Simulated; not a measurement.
## NaCoO$_{2}$: frozen-core PAW against all-electron methods

```
Na Co O
1.0
     1.44068    0.83178    5.14666
    -1.44068    0.83178    5.14666
     0.00000   -1.66356    5.14666
Na Co O
1 1 2
Direct
  0.00000 0.00000 0.00000
  0.50000 0.50000 0.50000
  0.23059 0.23059 0.23059
  0.76941 0.76941 0.76941
```

Atoms are numbered in the order listed.

The cell is the one relaxed in the Materials Project (mp-18921), not relaxed further here; entries there can be hypothetical.

Levels of theory: DFT, r2SCAN, PAW with the program's default frozen-core files, scalar-relativistic; DFT, r2SCAN, all-electron PAW with datasets made for the crystal, scalar-relativistic; DFT, r2SCAN, all-electron LAPW, scalar-relativistic.

For PAW: a Γ-centred 11×11×11 k mesh, Fermi–Dirac smearing of 0.01 eV, cutoff 500 eV, no spin polarisation; the PAW files were made with PBE, and the program remakes their frozen cores for this functional. The crystal-made all-electron datasets (AE datasets) take a cutoff of 480 eV at this cell. LAPW targets a basis error of 0.5 meV/atom. The runs share mesh, smearing and spin set-up. Plane-wave (PAW) pressures include the program's estimate of the Pulay term.

Stress and pressure are positive in compression.

Levels count from the top of the valence band.

| quantity | PAW | AE datasets | LAPW |
| --- | --- | --- | --- |
| pressure (GPa) | 0.00 | -0.09 | -0.11 |
| stress xx (GPa) | -0.10 | -0.21 | -0.23 |
| stress zz (GPa) | 0.19 | 0.15 | 0.13 |
| force on O3, z (eV/Å) | -0.106 | -0.110 | -0.110 |
| band gap (eV) | 1.785 | 1.785 | 1.785 |
| highest filled level at Γ (eV) | -0.260 | -0.260 | -0.260 |
| lowest empty level at Γ (eV) | 2.790 | 2.788 | 2.789 |
| highest filled level at F (eV) | -0.466 | -0.464 | -0.464 |
| lowest empty level at F (eV) | 2.440 | 2.441 | 2.442 |
| highest filled level at T (eV) | -0.105 | -0.104 | -0.104 |
| lowest empty level at T (eV) | 2.835 | 2.834 | 2.834 |
| field gradient Vzz at Na1 (10²¹ V/m²) | -1.52 | -1.56 | – |
| field gradient Vzz at Co2 (10²¹ V/m²) | -0.42 | -0.59 | – |
| field gradient Vzz at O3 (10²¹ V/m²) | -3.19 | -3.17 | – |

PAW's pressure differs from the LAPW value by +0.11 GPa.

Run times: 3 timed runs behind this (inputs of 4 atoms) took 26 to 73 s of wall time each, on one thread (processor not recorded). The program was a development build.
